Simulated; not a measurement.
Stress against strain in NbIr3

```
CELL_PARAMETERS angstrom
3.89000 0.00000 0.00000
0.00000 3.89000 0.00000
0.00000 0.00000 3.89000
ATOMIC_POSITIONS crystal
Nb 0.00000 0.00000 0.00000
Ir 0.00000 0.50000 0.50000
Ir 0.50000 0.00000 0.50000
Ir 0.50000 0.50000 0.00000
```

Atom numbers follow the list: Nb1, Ir2, Ir3, Ir4.

Conventional cell: a = 3.890 Å, b = 3.890 Å, c = 3.890 Å, α = 90.00°, β = 90.00°, γ = 90.00°. Around Nb (atom 1) lie 12 Ir at 2.75 Å. Ir (atom 2) has 4 Nb at 2.75 Å and 8 Ir at 2.75 Å as nearest neighbours.

The cell comes from COD entry 1538111, which wasn't checked; take it as a given geometry.

No spin–orbit coupling, which matters for the heavy atoms here.

Level of theory: DFT, LDA, all-electron LAPW, scalar-relativistic.

The runs use a Γ-centred 9×9×9 k mesh, Fermi–Dirac smearing of 0.03 eV, basis error target 1 meV/atom, no spin polarisation.

The strain is applied along the Cartesian axes of the cell as listed (the other components stay zero). Fractional coordinates are held (clamped ions).

σ is the change of stress from the unstrained cell, whose pressure is -7.64 GPa (positive in compression); in σ tension is positive, so slopes are stress–strain coefficients at that pressure. In a metal the k mesh adds noise.

Only quantities that a quadratic follows smoothly over the whole series are listed; rougher ones are left out.

| εzz | σzz (GPa) | σxx (GPa) |
| --- | --- | --- |
| -0.0200 | -11.48 | -4.70 |
| -0.0100 | -5.56 | -2.26 |
| 0.0000 | 0.00 | 0.00 |
| 0.0200 | 10.02 | 4.05 |

(1) Fit the series and read off the stiffness at zero strain.

(2) One run, at εzz = 0.0100, is withheld. Predict its row.

## Answers

(1) Least-squares fits y = p0 + p1 x + p2 x² to the rows give σzz (GPa): p1 = 538, p2 = -1800; σxx (GPa): p1 = 219, p2 = -820. So C11 = 538 GPa and C12 = 219 GPa, which gives B = (C11 + 2 C12)/3 = 325 GPa.

(2) The fits give 5.19, 2.11; the run gave 5.17, 2.10.

Run times: 5 timed runs behind this (inputs of 4 atoms) needed 2.8 to 3.9 min of wall time each (median 3.8 min), on one thread of Arm Neoverse V2. Launch command: `dft run input.yaml --threads 1 --pin off --max-ram 4096MiB --backend cpu --events-out ev --progress --plain --runs-dir out`. The hosts were shared, so the times are rough. The program was a development build.
